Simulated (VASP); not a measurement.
# TaS2 (P-3m1) in VASP: notebook, part 2 of 3

VASP 6.6.1. The steps go on from the part before.

## Step 3: Single point, PBEsol+U, collinear spin, ferromagnetic start

INCAR reads:

```
SYSTEM = TaS2
PREC = Accurate ; ENCUT = 520
EDIFF = 1E-6 ; ISMEAR = 0
SIGMA = 0.05 ; LREAL = .False.
LASPH = .True. ; NELM = 60
ALGO = Normal ; ISIF = 2
LWAVE = .False. ; LCHARG = .False.
ISPIN = 2 ; MAGMOM = 0.5 0 0
LORBIT = 11 ; LMAXMIX = 4
LDAU = .True. ; LDAUTYPE = 2
LDAUL = 2 -1 ; LDAUU = 8 0
LDAUJ = 0 0 ; LDAUPRINT = 1
GGA = PS
```

KPOINTS reads:

```
regular mesh
0
Gamma
  7 7 3
  0 0 0
```

POSCAR reads:

```
TaS2
1.0
    3.3500014000      0.0000000000      0.0000000000
   -1.6750007000      2.9011863100      0.0000000000
    0.0000000000      0.0000000000      5.8599987400
Ta S
1 2
Direct
    0.0000000000      0.0000000000      0.0000000000
    0.3333333333      0.6666666667      0.2500000000
    0.6666666667      0.3333333333      0.7500000000
```

Potentials or basis: VASP PAW PBE potentials, release 64 (Ta_pv, S).

On the command line:

```
> cat potpaw_PBE.64/Ta_pv/POTCAR potpaw_PBE.64/S/POTCAR > POTCAR
> mpirun -np 1 vasp_std > vasp.out
```

OUTCAR:

```text
SYSTEM = TaS2
   PREC = Accurate
   ENCUT = 520
   EDIFF = 1E-6
   ISMEAR = 0
   LREAL = .False.
   LASPH = .True.
   NELM = 60
   ISIF = 2
   ISPIN = 2
   LORBIT = 11
   GGA = PS

 ion  position               nearest neighbor table
   1  0.000  0.000  0.000-   2 2.43   3 2.43   3 2.43   2 2.43   3 2.43   2 2.43
   2  0.333  0.667  0.250-   1 2.43   1 2.43   1 2.43
   3  0.667  0.333  0.750-   1 2.43   1 2.43   1 2.43

  LATTYP: Found a hexagonal cell.
 ALAT       =     3.3500014000
 C/A-ratio  =     1.7492526242

  Lattice vectors:

 A1 = (   3.3500014000,   0.0000000000,   0.0000000000)
 A2 = (  -1.6750007000,   2.9011863100,   0.0000000000)
 A3 = (   0.0000000000,   0.0000000000,   5.8599987400)

Analysis of symmetry for initial positions (statically):
=====================================================================
 Subroutine PRICEL returns:
 Original cell was already a primitive cell.

 Routine SETGRP: Setting up the symmetry group for a
[... 958 lines left out ...]
     14       9.1770      0.00000
     15      10.1975      0.00000

------------------------ aborting loop because EDIFF is reached ----------------------------------------

  FORCE on cell =-STRESS in cart. coord.  units (eV):
  Direction    XX          YY          ZZ          XY          YZ          ZX
  --------------------------------------------------------------------------------------
  -------------------------------------------------------------------------------------
  Total        4.9192936      4.9192936      5.3347499      0.0000000      0.0000000      0.0000000
  in kB      138.3869691    138.3869686    150.0743652      0.0000000      0.0000000      0.0000000
  external PRESSURE =     142.2827676 kB  Pullay stress =       0.0000000 kB

 VOLUME and BASIS-vectors are now :
 -----------------------------------------------------------------------------
  energy-cutoff  :      520.00
  volume of cell :       56.95
      direct lattice vectors                 reciprocal lattice vectors
     3.350001400  0.000000000  0.000000000     0.298507338  0.172343292  0.000000000
    -1.675000700  2.901186310  0.000000000     0.000000000  0.344686584  0.000000000
     0.000000000  0.000000000  5.859998740     0.000000000  0.000000000  0.170648501

 POSITION                                       TOTAL-FORCE (eV/Angst)
 -----------------------------------------------------------------------------------
      0.00000      0.00000      0.00000        -0.000000      0.000000      0.000000
     -0.00000      1.93412      1.46500         0.000000     -0.000000      1.807380
      1.67500      0.96706      4.39500        -0.000000      0.000000     -1.807380
 -----------------------------------------------------------------------------------
    total drift:                               -0.000000     -0.000000     -0.000000

  FREE ENERGIE OF THE ION-ELECTRON SYSTEM (eV)
  ---------------------------------------------------
  free  energy   TOTEN  =       -17.6789816386 eV

  energy  without entropy=      -17.6774391618  energy(sigma->0) =      -17.67821040

 total charge

# of ion       s       p       d       tot
------------------------------------------
    1        0.351   6.274   2.009   8.633
    2        1.345   2.429   0.000   3.774
    3        1.345   2.429   0.000   3.774
--------------------------------------------------
tot          3.040  11.132   2.009  16.181

 magnetization (x)

# of ion       s       p       d       tot
------------------------------------------
    1        0.004   0.001   0.152   0.157
    2        0.000  -0.011   0.000  -0.011
    3        0.000  -0.011   0.000  -0.011
--------------------------------------------------
tot          0.004  -0.022   0.152   0.134
```

stdout:

```text
POSCAR found type information on POSCAR TaS
 POSCAR found :  2 types and       3 ions
 scaLAPACK will be used
 -----------------------------------------------------------------------------
|                                                                             |
|                                                                             |
|     You enforced a specific xc type in the INCAR file but a different       |
|     I HOPE YOU KNOW WHAT YOU ARE DOING!                                     |
|                                                                             |
 -----------------------------------------------------------------------------

 LDA part: xc-table for (Slater+PW92), standard interpolation
 POSCAR, INCAR and KPOINTS ok, starting setup
 FFT: planning ... GRIDC
 FFT: planning ... GRID_SOFT
 FFT: planning ... GRID
 WAVECAR not read
 entering main loop
```

Wall time 32 s (1 thread of AMD EPYC 9R45 (Zen 5), shared host); peak memory 0.19 GiB.

What came out:

* Free energy: -17.6790 eV
* Pressure: 14.2 GPa
* Largest force: 1.807 eV/Å
* Band gap on the k mesh: none (metal or under the smearing width)
* Net moment: 0.19 μB per cell
* Site moments: Ta +0.16; S -0.01 μB
* Valence electrons inside the program's atomic spheres: Ta 8.63; S 3.77

Forces on the atoms (eV/Å):
```
Ta   0.000  0.000  0.000
S    0.000  0.000  1.807
S    0.000  0.000 -1.807
```

Eigenvalues of the final occupation matrices:
| site | spin | trace | eigenvalues |
| --- | --- | --- | --- |
| site 1 d | 1 | 1.10 | 0.16 0.19 0.19 0.28 0.28 |
| site 1 d | 2 | 0.95 | 0.14 0.15 0.15 0.26 0.26 |

Caveat: the PAW data sets were made with another functional, which shifts forces and pressure a little; this functional lacks dispersion, which binds the layers, so the pressure and a relaxed spacing across them are unreliable.

## Step 4: Single point, PBEsol+U, collinear spin, ferromagnetic start

INCAR reads:

```
PREC = Accurate
ENCUT = 520
EDIFF = 1E-6
ISMEAR = 0
SIGMA = 0.05
LREAL = F
LASPH = T
NELM = 80
ALGO = Fast
ISIF = 2
LWAVE = F
LCHARG = T
ISPIN = 2
MAGMOM = 0.5 0 0
LORBIT = 11
LMAXMIX = 4
LDAU = T
LDAUTYPE = 2
LDAUL = 2 -1
LDAUU = 8 0
LDAUJ = 0 0
LDAUPRINT = 1
GGA = PS
LELF = T
LVHAR = T
NBANDS = 22
```

KPOINTS reads:

```
Automatic mesh
0
Gamma
  7 7 3
```

POSCAR is that of step 3.

Potentials or basis: VASP PAW PBE potentials, release 64 (Ta_pv, S).

On the command line:

```
> cat potpaw_PBE.64/Ta_pv/POTCAR potpaw_PBE.64/S/POTCAR > POTCAR
> mpirun -np 1 vasp_std > vasp.out
```

OUTCAR:

```text
PREC = Accurate
   ENCUT = 520
   EDIFF = 1E-6
   ISMEAR = 0
   LREAL = F
   LASPH = T
   NELM = 80
   ISIF = 2
   ISPIN = 2
   LORBIT = 11
   GGA = PS

 ion  position               nearest neighbor table
   1  0.000  0.000  0.000-   2 2.43   3 2.43   3 2.43   2 2.43   3 2.43   2 2.43
   2  0.333  0.667  0.250-   1 2.43   1 2.43   1 2.43
   3  0.667  0.333  0.750-   1 2.43   1 2.43   1 2.43

  LATTYP: Found a hexagonal cell.
 ALAT       =     3.3500014000
 C/A-ratio  =     1.7492526242

  Lattice vectors:

 A1 = (   3.3500014000,   0.0000000000,   0.0000000000)
 A2 = (  -1.6750007000,   2.9011863100,   0.0000000000)
[... 1251 lines left out ...]
  energy-cutoff  :      520.00
  volume of cell :       56.95
      direct lattice vectors                 reciprocal lattice vectors
     3.350001400  0.000000000  0.000000000     0.298507338  0.172343292  0.000000000
    -1.675000700  2.901186310  0.000000000     0.000000000  0.344686584  0.000000000
     0.000000000  0.000000000  5.859998740     0.000000000  0.000000000  0.170648501

 POSITION                                       TOTAL-FORCE (eV/Angst)
 -----------------------------------------------------------------------------------
      0.00000      0.00000      0.00000         0.000000      0.000000      0.000000
     -0.00000      1.93412      1.46500         0.000000      0.000000      1.807713
      1.67500      0.96706      4.39500        -0.000000     -0.000000     -1.807713
 -----------------------------------------------------------------------------------
    total drift:                               -0.000000     -0.000000     -0.000000

  FREE ENERGIE OF THE ION-ELECTRON SYSTEM (eV)
  ---------------------------------------------------
  free  energy   TOTEN  =       -17.6789815644 eV

  energy  without entropy=      -17.6774416102  energy(sigma->0) =      -17.67821159

 total charge

# of ion       s       p       d       tot
------------------------------------------
    1        0.350   6.274   2.009   8.633
    2        1.345   2.429   0.000   3.774
    3        1.345   2.429   0.000   3.774
--------------------------------------------------
tot          3.040  11.132   2.009  16.181

 magnetization (x)

# of ion       s       p       d       tot
------------------------------------------
    1        0.004   0.001   0.152   0.157
    2        0.000  -0.011   0.000  -0.011
    3        0.000  -0.011   0.000  -0.011
--------------------------------------------------
tot          0.004  -0.022   0.152   0.134
```

stdout:

```text
POSCAR found type information on POSCAR TaS
 POSCAR found :  2 types and       3 ions
 scaLAPACK will be used
 -----------------------------------------------------------------------------
|                                                                             |
|                                                                             |
|     You enforced a specific xc type in the INCAR file but a different       |
|     I HOPE YOU KNOW WHAT YOU ARE DOING!                                     |
|                                                                             |
 -----------------------------------------------------------------------------

 LDA part: xc-table for (Slater+PW92), standard interpolation
 POSCAR, INCAR and KPOINTS ok, starting setup
 FFT: planning ... GRIDC
 FFT: planning ... GRID_SOFT
 FFT: planning ... GRID
 WAVECAR not read
 entering main loop
```

Wall time 49 s (1 thread of AMD EPYC 9R45 (Zen 5), shared host); peak memory 0.2 GiB.

Results:

```yaml
Free_energy: -17.6790 eV
Pressure: 14.2 GPa
Largest_force: 1.808 eV/Å
Band_gap_on_the_k_mesh: none (metal or under the smearing width)
Net_moment: 0.19 μB per cell
Site_moments: Ta +0.16; S -0.01 μB
Valence_electrons_inside_the_program's_atomic_spheres: Ta 8.63; S 3.77
```

Forces on the atoms (eV/Å):
```
Ta   0.000  0.000  0.000
S    0.000  0.000  1.808
S    0.000  0.000 -1.808
```

Eigenvalues of the final occupation matrices:
```csv
site,spin,trace,eigenvalues
site 1 d,1,1.10,0.16 0.19 0.19 0.28 0.28
site 1 d,2,0.95,0.14 0.15 0.15 0.26 0.26
```

Caveat: the PAW data sets were made with another functional, which shifts forces and pressure a little; this functional lacks dispersion, which binds the layers, so the pressure and a relaxed spacing across them are unreliable.

## Step 5: Single point, PBEsol+U, collinear spin, random start

INCAR reads:

```
SYSTEM = TaS2
ALGO = Normal ; EDIFF = 1E-7
ENCUT = 520 ; GGA = PS
ISIF = 2 ; ISMEAR = 0
ISPIN = 2 ; LASPH = .TRUE.
LCHARG = .FALSE. ; LDAU = .TRUE.
LDAUJ = 0 0 ; LDAUL = 2 -1
LDAUPRINT = 1 ; LDAUTYPE = 2
LDAUU = 8 0 ; LMAXMIX = 4
LORBIT = 11 ; LREAL = .FALSE.
LWAVE = .FALSE. ; MAGMOM = 0.12 0 0
NBANDS = 22 ; NELM = 80
PREC = Accurate ; SIGMA = 0.05
```

KPOINTS reads:

```
k-points
0
G
  7 7 3
  0 0 0
```

POSCAR is that of step 4.

On the command line:

```
> cat potpaw_PBE.64/Ta_pv/POTCAR potpaw_PBE.64/S/POTCAR > POTCAR
> mpirun -np 1 vasp_std > vasp.out
```

Run time: 47 s. Hardware: 1 thread of AMD EPYC 9R45 (Zen 5), shared host; peak memory 0.2 GiB.

It converged, with:

```
Free energy                                           : -17.6790 eV
Pressure                                              : 14.2 GPa
Largest force                                         : 1.807 eV/Å
Band gap on the k mesh                                : none (metal or under the smearing width)
Net moment                                            : 0.19 μB per cell
Site moments                                          : Ta +0.16; S -0.01 μB
Valence electrons inside the program's atomic spheres : Ta 8.63; S 3.77
```

Forces in eV/Å, atoms in the order of the input:
```
Ta   0.000  0.000  0.000
S    0.000  0.000  1.807
S    0.000  0.000 -1.807
```

Stress tensor (GPa, compression positive):
```
13.83  0.00  0.00
 0.00 13.83  0.00
 0.00  0.00 15.00
```

Levels at points of the mesh, in eV from the Fermi level:
Spin up:
| k point | band 8 | band 9 | band 10 | band 11 | band 12 | band 13 | band 14 | band 15 | band 16 | band 17 |
| --- | --- | --- | --- | --- | --- | --- | --- | --- | --- | --- |
| (0.00, 0.00, 0.00) | -4.57 | -1.94 | -1.38 | -1.38 | -0.12 | -0.12 | 0.35 | 3.81 | 3.81 | 4.28 |
Spin down:
| k point | band 9 | band 10 | band 11 | band 12 | band 13 | band 14 |
| --- | --- | --- | --- | --- | --- | --- |
| (0.00, 0.00, 0.00) | -1.94 | -1.38 | -1.38 | 0.41 | 0.41 | 0.51 |

Eigenvalues of the final occupation matrices:
| site | spin | trace | eigenvalues |
| --- | --- | --- | --- |
| site 1 d | 1 | 1.10 | 0.16 0.19 0.19 0.28 0.28 |
| site 1 d | 2 | 0.95 | 0.14 0.15 0.15 0.26 0.26 |

Caveat: the PAW data sets were made with another functional, which shifts forces and pressure a little; this functional lacks dispersion, which binds the layers, so the pressure and a relaxed spacing across them are unreliable. The run has no spin-orbit coupling, so splittings on Ta are missing.

(Continued in part 3 of 3.)
